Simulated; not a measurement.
The system is CSO.

```
S O C
1.0
     3.29399    1.90179    2.02352
    -3.29399    1.90179    2.02352
     0.00000   -3.80357    2.02352
S O C
1 1 1
Cartesian
  0.0000 0.0000 3.2842
  0.0000 0.0000 6.0189
  0.0000 0.0000 4.8425
```

The cell comes from a database or a generator and needn't be the stable form of this composition.

Base run:

| Property | Result |
| --- | --- |
| Program | unnamed code |
| Functional | PBEsol |
| Potentials or basis | all-electron LAPW, scalar-relativistic |
| Cutoff | 788 eV (chosen from the basis error) |
| Basis error allowed | 0.002 eV/atom |
| k mesh | 7 × 7 × 7 |
| Occupations | fermi-dirac, width 0.05 eV |
| Spin | no spin polarisation |

Its results: band gap on the k mesh 4.91 eV, indirect (least direct gap 5.04 eV); pressure -0.7 GPa; largest force 0.989 eV/Å.

Q: After a change of settings the same cell gave: band gap on the k mesh 5.37 eV, indirect (least direct gap 5.50 eV); pressure -1.8 GPa; largest force 1.622 eV/Å. Which change was it?
A. functional from PBEsol to r2SCAN
B. functional from PBEsol to LDA
C. k mesh from 7 × 7 × 7 to 4 × 4 × 4; occupations from fermi-dirac, width 0.05 eV to fermi-dirac, width 0.03 eV

A: A.

r2SCAN gives the wider gap, since meta-GGAs in the generalised Kohn-Sham scheme recover part of the derivative discontinuity.

Caveats: forces of over 1 eV/Å show positions far from the minimum, so gaps and moduli don't describe the material at rest (some runs).

The runs don't all hold the same shells in valence.

Timing: 5 timed runs behind this (inputs of 3 atoms) needed 39 s to 6.7 min of wall time each (median 77 s), on 2 threads of AMD EPYC 7571 or Intel Xeon Platinum 8375C (Ice Lake). Of these: PBEsol single point, 39 s; LDA band structure, 77 s; PBEsol band structure, 77 s; r2SCAN band structure, 2 min. Each time covers all that its run computed. The hosts were shared, so the times are rough. The program was a development build.
